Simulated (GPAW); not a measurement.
Runs of GPAW 26.7.0 on MnRh. It takes space group Pm-3m (No. 221, cubic). The conventional cell has a = 3.044 Å, b = 3.044 Å, c = 3.044 Å, α = 90.00°, β = 90.00°, γ = 90.00°. Around Rh (site symmetry m-3m) lie 8 Mn at 2.64 Å. Around Mn (site symmetry m-3m) lie 8 Rh at 2.64 Å. 

```csv
task,level,potentials or basis,cell,optimizer,fmax,max steps,convergence,ranks,gap on the mesh (eV),pressure (GPa),moment (μB),relaxed volume (Å³/atom)
relaxation of cell and atoms,PBEsol,"PAW data sets generated in the run's folder for this functional, pw",relaxed,BFGS,0.02 eV/Å,60,density=1e-05 forces=0.0001,-,none,0.0,4.03,13.46
relaxation of cell and atoms,PBEsol+D3(BJ),"PAW data sets generated in the run's folder for this functional, pw",relaxed,BFGS,0.02 eV/Å,60,density=1e-05 forces=0.0001,-,none,0.0,3.99,(a)
relaxation of cell and atoms,PBEsol+D3,"PAW data sets generated in the run's folder for this functional, pw",relaxed,BFGS,0.02 eV/Å,60,density=1e-05 forces=0.0001,-,none,0.0,4.00,13.13
relaxation of cell and atoms,PBEsol+D3(BJ)+ATM,"PAW data sets generated in the run's folder for this functional, pw",relaxed,BFGS,0.02 eV/Å,60,density=1e-05 forces=0.0001,-,none,0.0,4.01,(b)
relaxation of cell and atoms,PBEsol+D4,"PAW data sets generated in the run's folder for this functional, pw",relaxed,BFGS,0.02 eV/Å,60,density=1e-05 forces=0.0001,-,none,0.0,4.01,(c)
```

Alike in all rows: spin collinear, ferromagnetic start; k mesh 9 × 9 × 9; cutoff (eV) 600; smearing fermi-dirac 0.05 eV.

Estimate the missing entries.

(a) 13.12; (b) 13.21; (c) 13.24.

Caveats: each step starts from the last one's moments, so a moment once lost doesn't come back; the real-space grid changes only in steps as the cell moves; pairwise dispersion overbinds metals, which lowers pressure and volume (some runs).

A k mesh can miss the band edges, and the runs leave out spin-orbit coupling on Rh.

A gap of «none» marks a metal or a gap under the smearing width.

Runs at the PBE level aren't shown here.

Run times: 5 timed runs behind this (inputs of 2 atoms) took 2.2 to 2.4 min of wall time each (median 2.3 min), on one thread of Arm Neoverse V2. For example: PBEsol cell relaxation, 2.2 min; PBEsol+D3(BJ) cell relaxation, 2.3 min; PBEsol+D4 cell relaxation, 2.3 min; PBEsol+D3 cell relaxation, 2.3 min. Each time covers all that its run computed. The hosts were shared, so the times are rough.
